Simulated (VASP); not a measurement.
# MnRh (P4/mmm) in VASP: further runs, part 3 of 8

VASP 6.6.1. Earlier steps stand in the parts before.

### Step 22. Equation of state, PBE, collinear spin, ferromagnetic start, 14.16 Å³/atom

INCAR

```
PREC     = Accurate       # precision mode
ENCUT    = 460            # plane-wave cutoff, eV
EDIFF    = 1E-6           # SCF threshold, eV
ISMEAR   = 1              # smearing method
SIGMA    = 0.1            # smearing width, eV
LREAL    = False          # projectors in reciprocal space
LASPH    = True           # aspherical terms in the spheres
NELM     = 100            # most SCF steps
ALGO     = Normal         # electronic algorithm
ISIF     = 2              # what is computed and relaxed
LWAVE    = False          # write WAVECAR
LCHARG   = False          # write CHGCAR
ISPIN    = 2              # spin polarisation
MAGMOM   = 0.6 4          # initial moments
LORBIT   = 11             # projections on sites
LMAXMIX  = 4              # l up to which the mixer works
GGA      = PE             # functional
ADDGRID  = False
```

KPOINTS

```
Automatic mesh
0
Gamma
  4 4 3
```

POSCAR

```
MnRh
1.0
    2.8064455945      0.0000000000      0.0000000000
    0.0000000000      2.8064455945      0.0000000000
    0.0000000000      0.0000000000      3.5952498172
Rh Mn
1 1
Direct
    0.5000000000      0.5000000000      0.5000000000
    0.0000000000      0.0000000000      0.0000000000
```

Command:

```bash
$ cat potpaw_PBE.64/Rh_pv/POTCAR potpaw_PBE.64/Mn_pv/POTCAR > POTCAR
$ mpirun -np 1 vasp_std > vasp.out
```

Wall time 16 s (1 thread of Intel Xeon Platinum 8488C (Sapphire Rapids), shared host); peak memory 0.14 GiB.

These settings aren't checked as converged: the numbers below hold their error.

What came out:

* Free energy: -16.4354 eV
* Pressure: -5.5 GPa
* Band gap on the k mesh: none (metal or under the smearing width)
* Net moment: 3.56 μB per cell
* Site moments: Rh +0.17; Mn +3.31 μB
* Valence electrons inside the program's atomic spheres: Rh 13.79; Mn 11.56

Caveat: the k mesh is coarse (spacing up to 0.58 Å⁻¹), so the values aren't converged.

### Step 23. Equation of state, PBE, collinear spin, ferromagnetic start, 13.33 Å³/atom

Edit INCAR of step 22 so:

```diff
@@ -1,3 +1,3 @@
 PREC     = Accurate       # precision mode
-ENCUT    = 460            # plane-wave cutoff, eV
+ENCUT    = 520            # plane-wave cutoff, eV
 EDIFF    = 1E-6           # SCF threshold, eV
```

KPOINTS is that of step 22.

POSCAR

```
MnRh
1.0
    2.7508577344      0.0000000000      0.0000000000
    0.0000000000      2.7508577344      0.0000000000
    0.0000000000      0.0000000000      3.5240379453
Rh Mn
1 1
Direct
    0.5000000000      0.5000000000      0.5000000000
    0.0000000000      0.0000000000      0.0000000000
```

Command:

```bash
$ cat potpaw_PBE.64/Rh_pv/POTCAR potpaw_PBE.64/Mn_pv/POTCAR > POTCAR
$ mpirun -np 1 vasp_std > vasp.out
```

It took 15 s on 1 thread of Intel Xeon Platinum 8488C (Sapphire Rapids), shared host; peak memory 0.14 GiB.

These settings aren't checked as converged: the numbers below hold their error.

Results:

| Property | Result |
| --- | --- |
| Free energy | -16.4070 eV |
| Pressure | -6.2 GPa |
| Band gap on the k mesh | none (metal or under the smearing width) |
| Net moment | 2.29 μB per cell |
| Site moments | Rh +0.03; Mn +2.23 μB |
| Valence electrons inside the program's atomic spheres | Rh 13.83; Mn 11.66 |

Caveat: the k mesh is coarse (spacing up to 0.59 Å⁻¹), so the values aren't converged.

### Step 24. Equation of state, PBE, collinear spin, ferromagnetic start, 14.16 Å³/atom

INCAR is that of step 23.

KPOINTS is that of step 23.

POSCAR

```
MnRh
1.0
    2.8064455945      0.0000000000      0.0000000000
    0.0000000000      2.8064455945      0.0000000000
    0.0000000000      0.0000000000      3.5952498172
Rh Mn
1 1
Direct
    0.5000000000      0.5000000000      0.5000000000
    0.0000000000      0.0000000000      0.0000000000
```

Potentials or basis: VASP PAW PBE potentials, release 64 (Rh_pv, Mn_pv).

Command:

```bash
$ cat potpaw_PBE.64/Rh_pv/POTCAR potpaw_PBE.64/Mn_pv/POTCAR > POTCAR
$ mpirun -np 1 vasp_std > vasp.out
```

Wall time 18 s (1 thread of Intel Xeon Platinum 8488C (Sapphire Rapids), shared host); peak memory 0.16 GiB.

The run converged, but some of its settings lie outside the range that counts as converged, so its numbers aren't taken as properties of the crystal.

What came out:

```yaml
Free_energy: -16.4363 eV
Pressure: -5.2 GPa
Band_gap_on_the_k_mesh: none (metal or under the smearing width)
Net_moment: 3.56 μB per cell
Site_moments: Rh +0.17; Mn +3.31 μB
Valence_electrons_inside_the_program's_atomic_spheres: Rh 13.79; Mn 11.56
```

Caveat: the k mesh is coarse (spacing up to 0.58 Å⁻¹), so the values aren't converged.

### Step 25. Equation of state, PBE, collinear spin, ferromagnetic start, 13.33 Å³/atom

Edit INCAR of step 24 so:

```diff
@@ -1,3 +1,3 @@
 PREC     = Accurate       # precision mode
-ENCUT    = 520            # plane-wave cutoff, eV
+ENCUT    = 220            # plane-wave cutoff, eV
 EDIFF    = 1E-6           # SCF threshold, eV
```

KPOINTS

```
Automatic mesh
0
Gamma
  6 6 5
```

POSCAR

```
MnRh
1.0
    2.7508577344      0.0000000000      0.0000000000
    0.0000000000      2.7508577344      0.0000000000
    0.0000000000      0.0000000000      3.5240379453
Rh Mn
1 1
Direct
    0.5000000000      0.5000000000      0.5000000000
    0.0000000000      0.0000000000      0.0000000000
```

Command:

```bash
$ cat potpaw_PBE.64/Rh_pv/POTCAR potpaw_PBE.64/Mn_pv/POTCAR > POTCAR
$ mpirun -np 1 vasp_std > vasp.out
```

Wall time 13 s (1 thread of Intel Xeon Platinum 8488C (Sapphire Rapids), shared host); peak memory 0.12 GiB.

The run converged, but a check on its numbers failed (symmetry, net force, bounds or a known fault of this set-up), so they aren't taken as properties of the crystal.

Caveat: the k mesh is coarse (spacing up to 0.38 Å⁻¹), so the values aren't converged; the cutoff lies under the usual one of these potentials, so the numbers hold a large basis-set error; the cell as given lies far from equilibrium.

### Step 26. Equation of state, PBE, collinear spin, ferromagnetic start, 14.16 Å³/atom

INCAR is that of step 25.

KPOINTS is that of step 25.

POSCAR

```
MnRh
1.0
    2.8064455945      0.0000000000      0.0000000000
    0.0000000000      2.8064455945      0.0000000000
    0.0000000000      0.0000000000      3.5952498172
Rh Mn
1 1
Direct
    0.5000000000      0.5000000000      0.5000000000
    0.0000000000      0.0000000000      0.0000000000
```

Command:

```bash
$ cat potpaw_PBE.64/Rh_pv/POTCAR potpaw_PBE.64/Mn_pv/POTCAR > POTCAR
$ mpirun -np 1 vasp_std > vasp.out
```

Wall time 12 s (1 thread of Intel Xeon Platinum 8488C (Sapphire Rapids), shared host); peak memory 0.12 GiB.

The run converged, but a check on its numbers failed (symmetry, net force, bounds or a known fault of this set-up), so they aren't taken as properties of the crystal.

Caveat: the k mesh is coarse (spacing up to 0.37 Å⁻¹), so the values aren't converged; the cutoff lies under the usual one of these potentials, so the numbers hold a large basis-set error; the cell as given lies far from equilibrium.

### Step 27. Equation of state, PBE, collinear spin, ferromagnetic start, 13.33 Å³/atom

Edit INCAR of step 26 so:

```diff
@@ -1,3 +1,3 @@
 PREC     = Accurate       # precision mode
-ENCUT    = 220            # plane-wave cutoff, eV
+ENCUT    = 650            # plane-wave cutoff, eV
 EDIFF    = 1E-6           # SCF threshold, eV
```

KPOINTS

```
Automatic mesh
0
Gamma
  4 4 3
```

POSCAR

```
MnRh
1.0
    2.7508577344      0.0000000000      0.0000000000
    0.0000000000      2.7508577344      0.0000000000
    0.0000000000      0.0000000000      3.5240379453
Rh Mn
1 1
Direct
    0.5000000000      0.5000000000      0.5000000000
    0.0000000000      0.0000000000      0.0000000000
```

Potentials or basis: VASP PAW PBE potentials, release 64 (Rh_pv, Mn_pv).

Command:

```bash
$ cat potpaw_PBE.64/Rh_pv/POTCAR potpaw_PBE.64/Mn_pv/POTCAR > POTCAR
$ mpirun -np 1 vasp_std > vasp.out
```

Wall time 16 s (1 thread of Intel Xeon Platinum 8488C (Sapphire Rapids), shared host); peak memory 0.16 GiB.

These settings aren't checked as converged: the numbers below hold their error.

Results:

- Free energy: -16.4070 eV
- Pressure: -6.3 GPa
- Band gap on the k mesh: none (metal or under the smearing width)
- Net moment: 2.29 μB per cell
- Site moments: Rh +0.03; Mn +2.23 μB
- Valence electrons inside the program's atomic spheres: Rh 13.83; Mn 11.66

Caveat: the k mesh is coarse (spacing up to 0.59 Å⁻¹), so the values aren't converged.

### Step 28. Equation of state, PBE, collinear spin, ferromagnetic start, 14.16 Å³/atom

INCAR is that of step 27.

KPOINTS is that of step 27.

POSCAR

```
MnRh
1.0
    2.8064455945      0.0000000000      0.0000000000
    0.0000000000      2.8064455945      0.0000000000
    0.0000000000      0.0000000000      3.5952498172
Rh Mn
1 1
Direct
    0.5000000000      0.5000000000      0.5000000000
    0.0000000000      0.0000000000      0.0000000000
```

Command:

```bash
$ cat potpaw_PBE.64/Rh_pv/POTCAR potpaw_PBE.64/Mn_pv/POTCAR > POTCAR
$ mpirun -np 1 vasp_std > vasp.out
```

Run time: 20 s. Hardware: 1 thread of Intel Xeon Platinum 8488C (Sapphire Rapids), shared host; peak memory 0.16 GiB.

These settings aren't checked as converged: the numbers below hold their error.

What came out:

* Free energy: -16.4361 eV
* Pressure: -5.3 GPa
* Band gap on the k mesh: none (metal or under the smearing width)
* Net moment: 3.56 μB per cell
* Site moments: Rh +0.17; Mn +3.31 μB
* Valence electrons inside the program's atomic spheres: Rh 13.79; Mn 11.56

Caveat: the k mesh is coarse (spacing up to 0.58 Å⁻¹), so the values aren't converged.

### Step 29. Equation of state, PBE, collinear spin, ferromagnetic start, 13.33 Å³/atom

Edit INCAR of step 28 so:

```diff
@@ -1,3 +1,3 @@
 PREC     = Accurate       # precision mode
-ENCUT    = 650            # plane-wave cutoff, eV
+ENCUT    = 280            # plane-wave cutoff, eV
 EDIFF    = 1E-6           # SCF threshold, eV
```

KPOINTS

```
Automatic mesh
0
Gamma
  6 6 5
```

POSCAR

```
MnRh
1.0
    2.7508577344      0.0000000000      0.0000000000
    0.0000000000      2.7508577344      0.0000000000
    0.0000000000      0.0000000000      3.5240379453
Rh Mn
1 1
Direct
    0.5000000000      0.5000000000      0.5000000000
    0.0000000000      0.0000000000      0.0000000000
```

Command:

```bash
$ cat potpaw_PBE.64/Rh_pv/POTCAR potpaw_PBE.64/Mn_pv/POTCAR > POTCAR
$ mpirun -np 1 vasp_std > vasp.out
```

Run time: 13 s. Hardware: 1 thread of Intel Xeon Platinum 8488C (Sapphire Rapids), shared host; peak memory 0.13 GiB.

The run converged, but some of its settings lie outside the range that counts as converged, so its numbers aren't taken as properties of the crystal.

What came out:

| Item | Value |
| --- | --- |
| Free energy | -16.4181 eV |
| Band gap on the k mesh | none (metal or under the smearing width) |
| Net moment | 3.21 μB per cell |
| Site moments | Rh +0.04; Mn +3.08 μB |
| Valence electrons inside the program's atomic spheres | Rh 13.86; Mn 11.64 |

Caveat: the k mesh is coarse (spacing up to 0.38 Å⁻¹), so the values aren't converged; the cutoff is under 1.25 times the usual one of these potentials, so pressure, stress and relaxed cells hold a basis-set (Pulay) error.

### Step 30. Equation of state, PBE, collinear spin, ferromagnetic start, 14.16 Å³/atom

INCAR is that of step 29.

KPOINTS is that of step 29.

POSCAR

```
MnRh
1.0
    2.8064455945      0.0000000000      0.0000000000
    0.0000000000      2.8064455945      0.0000000000
    0.0000000000      0.0000000000      3.5952498172
Rh Mn
1 1
Direct
    0.5000000000      0.5000000000      0.5000000000
    0.0000000000      0.0000000000      0.0000000000
```

Potentials or basis: VASP PAW PBE potentials, release 64 (Rh_pv, Mn_pv).

Command:

```bash
$ cat potpaw_PBE.64/Rh_pv/POTCAR potpaw_PBE.64/Mn_pv/POTCAR > POTCAR
$ mpirun -np 1 vasp_std > vasp.out
```

It took 11 s on 1 thread of Intel Xeon Platinum 8488C (Sapphire Rapids), shared host; peak memory 0.13 GiB.

These settings aren't checked as converged: the numbers below hold their error.

What came out:

```
Free energy                                           : -16.4123 eV
Band gap on the k mesh                                : none (metal or under the smearing width)
Net moment                                            : 3.37 μB per cell
Site moments                                          : Rh -0.00; Mn +3.27 μB
Valence electrons inside the program's atomic spheres : Rh 13.78; Mn 11.55
```

Caveat: the k mesh is coarse (spacing up to 0.37 Å⁻¹), so the values aren't converged; the cutoff is under 1.25 times the usual one of these potentials, so pressure, stress and relaxed cells hold a basis-set (Pulay) error.

### Step 31. Equation of state, PBE, collinear spin, ferromagnetic start, 13.33 Å³/atom

Edit INCAR of step 30 so:

```diff
@@ -1,3 +1,3 @@
 PREC     = Accurate       # precision mode
-ENCUT    = 280            # plane-wave cutoff, eV
+ENCUT    = 340            # plane-wave cutoff, eV
 EDIFF    = 1E-6           # SCF threshold, eV
```

KPOINTS is that of step 30.

POSCAR

```
MnRh
1.0
    2.7508577344      0.0000000000      0.0000000000
    0.0000000000      2.7508577344      0.0000000000
    0.0000000000      0.0000000000      3.5240379453
Rh Mn
1 1
Direct
    0.5000000000      0.5000000000      0.5000000000
    0.0000000000      0.0000000000      0.0000000000
```

Command:

```bash
$ cat potpaw_PBE.64/Rh_pv/POTCAR potpaw_PBE.64/Mn_pv/POTCAR > POTCAR
$ mpirun -np 1 vasp_std > vasp.out
```

Run time: 17 s. Hardware: 1 thread of Intel Xeon Platinum 8488C (Sapphire Rapids), shared host; peak memory 0.14 GiB.

The run converged, but some of its settings lie outside the range that counts as converged, so its numbers aren't taken as properties of the crystal.

What came out:

```yaml
Free_energy: -16.4265 eV
Pressure: 3.7 GPa
Band_gap_on_the_k_mesh: none (metal or under the smearing width)
Net_moment: 3.21 μB per cell
Site_moments: Rh +0.04; Mn +3.08 μB
Valence_electrons_inside_the_program's_atomic_spheres: Rh 13.87; Mn 11.63
```

Caveat: the k mesh is coarse (spacing up to 0.38 Å⁻¹), so the values aren't converged.

### Step 32. Equation of state, PBE, collinear spin, ferromagnetic start, 14.16 Å³/atom

INCAR is that of step 31.

KPOINTS is that of step 31.

POSCAR

```
MnRh
1.0
    2.8064455945      0.0000000000      0.0000000000
    0.0000000000      2.8064455945      0.0000000000
    0.0000000000      0.0000000000      3.5952498172
Rh Mn
1 1
Direct
    0.5000000000      0.5000000000      0.5000000000
    0.0000000000      0.0000000000      0.0000000000
```

Command:

```bash
$ cat potpaw_PBE.64/Rh_pv/POTCAR potpaw_PBE.64/Mn_pv/POTCAR > POTCAR
$ mpirun -np 1 vasp_std > vasp.out
```

It took 22 s on 1 thread of Intel Xeon Platinum 8488C (Sapphire Rapids), shared host; peak memory 0.14 GiB.

These settings aren't checked as converged: the numbers below hold their error.

What came out:

* Free energy: -16.4211 eV
* Pressure: -6.4 GPa
* Band gap on the k mesh: none (metal or under the smearing width)
* Net moment: 3.37 μB per cell
* Site moments: Rh -0.00; Mn +3.27 μB
* Valence electrons inside the program's atomic spheres: Rh 13.79; Mn 11.54

Caveat: the k mesh is coarse (spacing up to 0.37 Å⁻¹), so the values aren't converged.

### Step 33. Equation of state, PBE, collinear spin, ferromagnetic start, 13.33 Å³/atom

Edit INCAR of step 32 so:

```diff
@@ -1,3 +1,3 @@
 PREC     = Accurate       # precision mode
-ENCUT    = 340            # plane-wave cutoff, eV
+ENCUT    = 220            # plane-wave cutoff, eV
 EDIFF    = 1E-6           # SCF threshold, eV
```

KPOINTS

```
Automatic mesh
0
Gamma
  8 8 7
```

POSCAR

```
MnRh
1.0
    2.7508577344      0.0000000000      0.0000000000
    0.0000000000      2.7508577344      0.0000000000
    0.0000000000      0.0000000000      3.5240379453
Rh Mn
1 1
Direct
    0.5000000000      0.5000000000      0.5000000000
    0.0000000000      0.0000000000      0.0000000000
```

Potentials or basis: VASP PAW PBE potentials, release 64 (Rh_pv, Mn_pv).

Command:

```bash
$ cat potpaw_PBE.64/Rh_pv/POTCAR potpaw_PBE.64/Mn_pv/POTCAR > POTCAR
$ mpirun -np 1 vasp_std > vasp.out
```

Wall time 20 s (1 thread of Intel Xeon Platinum 8488C (Sapphire Rapids), shared host); peak memory 0.12 GiB.

The run converged, but a check on its numbers failed (symmetry, net force, bounds or a known fault of this set-up), so they aren't taken as properties of the crystal.

Caveat: the cutoff lies under the usual one of these potentials, so the numbers hold a large basis-set error; the cell as given lies far from equilibrium.

### Step 34. Equation of state, PBE, collinear spin, ferromagnetic start, 14.16 Å³/atom

INCAR is that of step 33.

KPOINTS is that of step 33.

POSCAR

```
MnRh
1.0
    2.8064455945      0.0000000000      0.0000000000
    0.0000000000      2.8064455945      0.0000000000
    0.0000000000      0.0000000000      3.5952498172
Rh Mn
1 1
Direct
    0.5000000000      0.5000000000      0.5000000000
    0.0000000000      0.0000000000      0.0000000000
```

Command:

```bash
$ cat potpaw_PBE.64/Rh_pv/POTCAR potpaw_PBE.64/Mn_pv/POTCAR > POTCAR
$ mpirun -np 1 vasp_std > vasp.out
```

Wall time 19 s (1 thread of Intel Xeon Platinum 8488C (Sapphire Rapids), shared host); peak memory 0.13 GiB.

The run converged, but a check on its numbers failed (symmetry, net force, bounds or a known fault of this set-up), so they aren't taken as properties of the crystal.

Caveat: the cutoff lies under the usual one of these potentials, so the numbers hold a large basis-set error; the cell as given lies far from equilibrium.

### Step 35. Equation of state, PBE, collinear spin, ferromagnetic start, 13.33 Å³/atom

Edit INCAR of step 34 so:

```diff
@@ -1,3 +1,3 @@
 PREC     = Accurate       # precision mode
-ENCUT    = 220            # plane-wave cutoff, eV
+ENCUT    = 460            # plane-wave cutoff, eV
 EDIFF    = 1E-6           # SCF threshold, eV
```

KPOINTS

```
Automatic mesh
0
Gamma
  6 6 5
```

POSCAR

```
MnRh
1.0
    2.7508577344      0.0000000000      0.0000000000
    0.0000000000      2.7508577344      0.0000000000
    0.0000000000      0.0000000000      3.5240379453
Rh Mn
1 1
Direct
    0.5000000000      0.5000000000      0.5000000000
    0.0000000000      0.0000000000      0.0000000000
```

Command:

```bash
$ cat potpaw_PBE.64/Rh_pv/POTCAR potpaw_PBE.64/Mn_pv/POTCAR > POTCAR
$ mpirun -np 1 vasp_std > vasp.out
```

Run time: 28 s. Hardware: 1 thread of Intel Xeon Platinum 8488C (Sapphire Rapids), shared host; peak memory 0.15 GiB.

The run converged, but some of its settings lie outside the range that counts as converged, so its numbers aren't taken as properties of the crystal.

What came out:

```yaml
Free_energy: -16.4218 eV
Pressure: 4.6 GPa
Band_gap_on_the_k_mesh: none (metal or under the smearing width)
Net_moment: 3.21 μB per cell
Site_moments: Rh +0.04; Mn +3.08 μB
Valence_electrons_inside_the_program's_atomic_spheres: Rh 13.87; Mn 11.64
```

Caveat: the k mesh is coarse (spacing up to 0.38 Å⁻¹), so the values aren't converged.

### Step 36. Equation of state, PBE, collinear spin, ferromagnetic start, 14.16 Å³/atom

INCAR is that of step 35.

KPOINTS is that of step 35.

POSCAR

```
MnRh
1.0
    2.8064455945      0.0000000000      0.0000000000
    0.0000000000      2.8064455945      0.0000000000
    0.0000000000      0.0000000000      3.5952498172
Rh Mn
1 1
Direct
    0.5000000000      0.5000000000      0.5000000000
    0.0000000000      0.0000000000      0.0000000000
```

Potentials or basis: VASP PAW PBE potentials, release 64 (Rh_pv, Mn_pv).

Command:

```bash
$ cat potpaw_PBE.64/Rh_pv/POTCAR potpaw_PBE.64/Mn_pv/POTCAR > POTCAR
$ mpirun -np 1 vasp_std > vasp.out
```

Run time: 25 s. Hardware: 1 thread of Intel Xeon Platinum 8488C (Sapphire Rapids), shared host; peak memory 0.15 GiB.

These settings aren't checked as converged: the numbers below hold their error.

Results:

* Free energy: -16.4169 eV
* Pressure: -5.5 GPa
* Band gap on the k mesh: none (metal or under the smearing width)
* Net moment: 3.38 μB per cell
* Site moments: Rh -0.00; Mn +3.27 μB
* Valence electrons inside the program's atomic spheres: Rh 13.79; Mn 11.55

Caveat: the k mesh is coarse (spacing up to 0.37 Å⁻¹), so the values aren't converged.

### Step 37. Equation of state, PBE, collinear spin, ferromagnetic start, 13.33 Å³/atom

Edit INCAR of step 36 so:

```diff
@@ -4,3 +4,3 @@
 ISMEAR   = 1              # smearing method
-SIGMA    = 0.1            # smearing width, eV
+SIGMA    = 0.4            # smearing width, eV
 LREAL    = False          # projectors in reciprocal space
```

KPOINTS is that of step 36.

POSCAR

```
MnRh
1.0
    2.7508577344      0.0000000000      0.0000000000
    0.0000000000      2.7508577344      0.0000000000
    0.0000000000      0.0000000000      3.5240379453
Rh Mn
1 1
Direct
    0.5000000000      0.5000000000      0.5000000000
    0.0000000000      0.0000000000      0.0000000000
```

Command:

```bash
$ cat potpaw_PBE.64/Rh_pv/POTCAR potpaw_PBE.64/Mn_pv/POTCAR > POTCAR
$ mpirun -np 1 vasp_std > vasp.out
```

Wall time 25 s (1 thread of Intel Xeon Platinum 8488C (Sapphire Rapids), shared host); peak memory 0.15 GiB.

These settings aren't checked as converged: the numbers below hold their error.

Results:

| Item | Value |
| --- | --- |
| Free energy | -16.4093 eV |
| Pressure | 5.1 GPa |
| Band gap on the k mesh | none (metal or under the smearing width) |
| Net moment | 3.27 μB per cell |
| Site moments | Rh +0.05; Mn +3.12 μB |
| Valence electrons inside the program's atomic spheres | Rh 13.88; Mn 11.64 |

Caveat: the k mesh is coarse (spacing up to 0.38 Å⁻¹), so the values aren't converged.

(Part 3 of 8 ends here.)
